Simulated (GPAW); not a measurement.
Wanted: an ASE script for a GPAW 26.7.0 run.

```yaml
Task: equation of state
Functional: r2SCAN
Potentials_or_basis: GPAW PAW data sets (gpaw-data 1.2.1)
Cutoff: 600 eV
Basis: pw
k_mesh: 12 × 12 × 12
Occupations: fermi-dirac, width 0.05 eV
Spin: no spin polarisation
Maxiter: 150
Eos_scales: "[0.94, 0.96, 0.98, 1.0, 1.02, 1.04, 1.06]"
```

Crystal: Pd.

```
Pd
1.0
    -1.57228    1.57228    1.57228
     1.57228   -1.57228    1.57228
     1.57228    1.57228   -1.57228
Pd
1
Direct
  0.00000 0.00000 0.00000
```

This isn't the form of Pd at room conditions, which is fcc.

One way to write it, as run:

run.py

```python
from ase import Atoms
from ase.eos import EquationOfState
from ase.io import Trajectory
from ase.units import GPa
from gpaw import GPAW, PW

atoms = Atoms(['Pd'],
              cell=[[-1.572281, 1.572281, 1.572281],
                    [1.572281, -1.572281, 1.572281],
                    [1.572281, 1.572281, -1.572281]],
              scaled_positions=[[0.0, 0.0, 0.0]],
              pbc=True)

traj = Trajectory('eos.traj', 'w')
volumes, energies = [], []
for x in [0.94, 0.96, 0.98, 1.0, 1.02, 1.04, 1.06]:
    a = atoms.copy()
    a.set_cell(atoms.cell * x**(1 / 3), scale_atoms=True)
    calc = GPAW(mode=PW(600),
                xc='MGGA_X_R2SCAN+MGGA_C_R2SCAN',
                kpts={'size': (12, 12, 12), 'gamma': True},
                occupations={'name': 'fermi-dirac', 'width': 0.05},
                nbands=17,
                convergence={'density': 1e-05, 'energy': 1e-05},
                maxiter=150,
                txt=f'eos-{x:.2f}.txt')
    a.calc = calc
    energies.append(a.get_potential_energy(force_consistent=True))
    volumes.append(a.get_volume())
    p = -a.get_stress()[:3].mean() / GPa
    calc.write(f'eos-{x:.2f}.gpw')
    traj.write(a)
    print(f'{x:.2f} {volumes[-1]:10.4f} A^3 {energies[-1]:14.6f} eV {p:9.3f} GPa', flush=True)

v0, e0, B = EquationOfState(volumes, energies, eos='birchmurnaghan').fit()
print(f'V0 = {v0:.4f} A^3, E0 = {e0:.6f} eV, B0 = {B / GPa:.2f} GPa')
```

Potentials or basis: GPAW PAW data sets (gpaw-data 1.2.1), pw.

Command:

```bash
$ OMP_NUM_THREADS=1 python run.py
```

Results of the run:

* Equilibrium volume: 15.17 Å³/atom (rough: see the caveat)
* Bulk modulus: 180 GPa (rough)

Caveat: the PAW data sets were made with another functional, which shifts forces and pressure a little.

Run time: 3.1 min on 1 thread of Arm Neoverse V2 (shared host), peak memory 0.55 GiB.
